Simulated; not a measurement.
Crystal: LaTe.

```
CELL_PARAMETERS angstrom
0.00000 3.21800 3.21800
3.21800 0.00000 3.21800
3.21800 3.21800 0.00000
ATOMIC_POSITIONS crystal
La 0.00000 0.00000 0.00000
Te 0.50000 0.50000 0.50000
```

| Item | Value |
| --- | --- |
| Program | unnamed code |
| Task | relaxation of cell and atoms |
| Functional | BLYP |
| Potentials or basis | built-in PAW |
| Cutoff | 420 eV (not typed: the program's choice for these potentials) |
| k mesh | 7 × 7 × 7 |
| Occupations | fermi-dirac, width 0.05 eV |
| Spin | no spin polarisation |

At the start: volume 33.32 Å³/atom.

Question: How do energy, volume and symmetry change on relaxing?

Answer: It ends after 5 steps and the volume is 36.35 Å³/atom (+9.1 %); space group Fm-3m (No. 225, to 0.05 Å).

The path:
```
step  energy change (eV)  largest force (eV/Å)  volume (Å³)
   1              0.0000                0.0000        66.65
   2             -0.0539                0.0000        77.08
   3             -0.0867                0.0000        73.42
   4             -0.0876                0.0000        72.71
   5             -0.0883                0.0000        72.71
```

Final structure:
```
La Te
1.0
     0.00000    3.31271    3.31271
     3.31271    0.00000    3.31271
     3.31271    3.31271    0.00000
La Te
1 1
Direct
  0.00000 0.00000 0.00000
  0.50000 0.50000 0.50000
```

Caveat: the plane-wave basis is chosen anew once the cell has moved, so the energies of steps on either side of that aren't comparable; the PAW data sets come from PBE, with cores solved anew for the run's functional, which leaves a small shift of forces and pressure.

Time and hardware: the BLYP cell relaxation behind this (2 atoms in its input) took 2.9 s on 2 threads of Intel Xeon 6975P-C (Granite Rapids), with a peak memory of 0.41 GiB. The command was `dft run input.yaml --threads 2 --pin off --max-ram 5632MiB --backend cpu --events-out ev --progress --plain --runs-dir out`. The host was shared with other jobs. The program was a development build.
